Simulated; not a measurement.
## MgIn₂O₄ — ¹⁷O NMR of the central transition

Cell: a Materials Project structure (computed, not necessarily an observed phase).

```cif
data_MgIn2O4
_symmetry_space_group_name_H-M 'Imma'
_symmetry_Int_Tables_number 74
_cell_length_a 6.3281
_cell_length_b 6.4376
_cell_length_c 8.9641
_cell_angle_alpha 90.000
_cell_angle_beta 90.000
_cell_angle_gamma 90.000
loop_
_atom_site_label
_atom_site_type_symbol
_atom_site_symmetry_multiplicity
_atom_site_Wyckoff_symbol
_atom_site_fract_x
_atom_site_fract_y
_atom_site_fract_z
Mg Mg 4 c 0.2500 0.2500 0.2500
In3 In 4 e 0.0000 0.7500 0.1307
In5 In 4 b 0.5000 0.0000 0.0000
O7 O 8 h 0.5000 0.0243 0.2429
O9 O 8 i 0.2638 0.2500 0.0127
```

One atom of each set is listed; the run and its k-mesh use a cell of 14 atoms with edges of 6.36, 6.36, 6.36 Å.

Level of theory: DFT, PBE, plane waves and PAW, scalar-relativistic, 420 eV cutoff, Γ-centred 5×5×5 k-points, Fermi–Dirac smearing 0.02 eV.

¹⁷O has I = 5/2 and Q = -25.58 mb (Pyykkö 2018); at 18.8 T its Larmor frequency is ν₀ = 108.6 MHz. Only the quadrupole interaction is simulated: positions count from each site's isotropic chemical shift, and J coupling is left out, as are shift anisotropy and dipolar coupling, which fast spinning averages.

Problem. Give C_Q, η, the quadrupolar product P_Q = |C_Q|(1 + η²/3)^½, the second-order isotropic shift and the breadth of the pattern (fast magic-angle spinning) for each O site.

Solution. 

```
site                          first shell  C_Q (MHz)     η  P_Q (MHz)  δ_QIS (ppm)  breadth (kHz)
  O7  2 In at 2.10–2.18 Å, 2 Mg at 2.15 Å      -4.31  0.63       4.59        -10.7           2.69
  O9  3 In at 2.11–2.20 Å, 1 Mg at 2.13 Å      -3.41  0.66       3.65        -6.77           1.70
```

δ_QIS = −(ν_Q²/30ν₀²)[I(I+1) − 3/4](1 + η²/3) × 10⁶ ppm with ν_Q = 3|C_Q|/[2I(2I−1)]; it falls as 1/B₀² in ppm, and the breadth as 1/B₀ in kHz.

Without spin–orbit coupling (the program notes it for In) the gradients can shift by some per cent, and by up to a factor of two, as the program warns.

A run of the calculation behind this (14 atoms in its input) needed 26 s of wall time on one thread of Intel Xeon 6975P-C (Granite Rapids). Command: `dft run input.yaml --threads 1 --pin off --max-ram 2560MiB --backend cpu --events-out ev --progress --plain --runs-dir out`. The host was shared with other jobs. The program was a development build.
